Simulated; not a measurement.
**SiO2: an elastic constant from a strain scan**

Level of theory: DFT PBEsol, scalar-relativistic, plane waves, PAW. The runs took a 420 eV cutoff, a Γ-centred 6×6×4 mesh and Gaussian smearing (0.05 eV). No spin polarisation. Energies are free energies at this smearing, counted from the undisturbed cell; pressure is positive in compression.

Zero of the scan (relaxed at this level):

```
CELL_PARAMETERS angstrom
4.28475 -2.47374 0.00005
4.28475 2.47374 0.00005
0.00006 0.00000 5.44050
ATOMIC_POSITIONS crystal
Si 0.47018 0.00011 0.16667
Si 0.52961 0.47039 0.50000
Si 0.99989 0.52982 0.83333
O 0.26693 0.58758 0.71454
O 0.85442 0.41260 0.61880
O 0.58740 0.14558 0.38120
O 0.14535 0.26716 0.04790
O 0.41242 0.73307 0.28546
O 0.73284 0.85465 0.95210
```

The cell is strained by ε times the Voigt pattern (0, 1, 0, 0, 0, 0) (xx, yy, zz, yz, xz, xy; engineering shear) with fractional coordinates fixed. The cell holds 9 atoms in V0 = 115.33 Å³. The stress column is τ = (1/V0) dE/dε, got from the stress tensor σ (compression positive) at each point as −det(1 + εP) σ : P(1 + εP)⁻¹, with P the pattern as a tensor.

```
      ε  ΔE (meV/atom)  τ (GPa)
-0.0200          5.521   -6.967
-0.0150          3.087   -5.167
-0.0100          1.378   -3.410
-0.0050          0.343   -1.698
 0.0000          0.000   -0.027
 0.0050          0.326    1.604
 0.0100          1.294    3.195
 0.0150          2.871    4.746
 0.0175          3.894    5.507
 0.0200              ?        ?
```

Q: Which combination of elastic constants does this scan measure, and how large is it?

A: For small ε, τ = τ0 + Kε with K = pᵀCp, which for this pattern is C22 in the Cartesian frame shown. The parabola through τ at ε = -0.0050, 0 and 0.0050 has slope K = 330 GPa at zero. The energies per cell, E = NΔE, of the same two points give K = 2[E(ε₊)/ε₊ − E(ε₋)/ε₋]/[(ε₊ − ε₋)V0] = 335 GPa, in agreement. These are clamped-ion values.

Q: Predict the withheld row at ε = 0.0200 from the harmonic law, and compare.

A: ΔE = V0(τ0 ε + Kε²/2)/N = 5.239 meV/atom and τ = 6.58 GPa. The calculation gives 5.063 meV/atom and 6.26 GPa, a miss of 3.3 % of the harmonic energy, so the harmonic law still holds here.

Forces appear on the atoms along this scan, and letting them relax would lower the energy and soften the response.

Cost: 10 runs of about 4.4 core-minutes in all, on Intel Xeon Processor @ 2.50GHz (Skylake/Cascade Lake) (shared hosts).